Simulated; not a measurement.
The system is FePbO3.

```
Pb Fe O
1.0
     3.94754    0.00000    0.00000
     0.00000    3.94754    0.00000
     0.00000    0.00000    3.94754
Pb Fe O
1 1 3
Direct
  0.00000 0.00000 0.00000
  0.50000 0.50000 0.50000
  0.00000 0.50000 0.50000
  0.50000 0.00000 0.50000
  0.50000 0.50000 0.00000
```

Measurements of this composition are mostly on another form, of space group No. 63.

Base run:

```yaml
Program: an electronic-structure code
Functional: PBEsol
Potentials_or_basis: built-in PAW
Cutoff: "420 eV (not typed: the program's choice for these potentials)"
k_mesh: 6 × 6 × 6
Occupations: fermi-dirac, width 0.05 eV
Spin: collinear spin, ferromagnetic start
Starting_moments: "[0.0, 2.2, 0.0, 0.0, 0.0] μB"
Fixed_moment: 2.2 μB
```

Its results: pressure -17.9 GPa; site moments Pb -0.01; Fe +1.96; O +0.02 μB.

Question: The run is repeated on the same cell with these changes: fixed moment from 2.2 μB to 4.5 μB; moments at the start from [0.0, 2.2, 0.0, 0.0, 0.0] to [0.0, 4.5, 0.0, 0.0, 0.0]. What comes out?

Answer: Pressure -9.3 GPa; site moments Pb +0.03; Fe +3.21; O +0.29 μB.

Caveats: the total moment is fixed, so each spin has its own Fermi level; a cell with one magnetic atom can't hold antiferromagnetic order, which such compounds often take; the PAW data sets come from PBE, with cores solved anew for the run's functional, which leaves a small shift of forces and pressure; the thresholds are loose for stress.

Of two timed runs behind this (PBEsol single point; inputs of 5 atoms), the shorter took 3.5 s of wall time and the longer 3.8 s, on 2 threads of Arm Neoverse V2. Launch command: `dft run input.yaml --threads 2 --pin off --max-ram 5632MiB --backend cpu --events-out ev --progress --plain --runs-dir out`. The hosts were shared, and the program was a development build.
